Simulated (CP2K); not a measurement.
ThP:

```
CELL_PARAMETERS angstrom
4.11819 0.00000 0.00000
2.05909 3.56646 0.00000
2.05909 1.18882 3.36249
ATOMIC_POSITIONS crystal
Th 0.50000 0.50000 0.50000
P 0.00000 0.00000 0.00000
```

Base run:

| Quantity | Value |
| --- | --- |
| Program | CP2K 2026.2 |
| Functional | PBE |
| Dispersion | D3(BJ) |
| Potentials or basis | GTH_POTENTIALS Th GTH-PBE-q12; POTENTIAL_UZH P GTH-PBE-q5; DZVP-MOLOPT-SR-GTH, DZVP-MOLOPT-PBE-GTH basis |
| Density cutoff | 6123 eV |
| k mesh | 8 × 8 × 8 |
| Occupations | fermi-dirac, width 0.05 eV |
| Spin | no spin polarisation |

Its results: band gap on the k mesh none (metal or under the smearing width); pressure -1.3 GPa.

Question: The run is repeated on the same cell with these changes: dispersion from D3(BJ) to D3. What comes out?

Answer: Band gap on the k mesh none (metal or under the smearing width); pressure -0.4 GPa.

Caveats: spin-orbit coupling is left out, which moves the levels of the heavy elements; the basis of atomic orbitals isn't converged, which shifts pressures, moduli and gaps; pairwise dispersion overbinds metals, which lowers pressure and volume.

Wall-clock times with 2 atoms in the input: PBE+D3 single point, 1.8 min; PBE+D3(BJ) single point, 1.8 min. They ran on 4 threads of Arm Neoverse V1. Launch command: `OMP_NUM_THREADS=4 cp2k.psmp -i thp_scf.inp -o thp_scf.out`. This isn't a like-for-like benchmark. The hosts were shared with other jobs, which can slow a run.
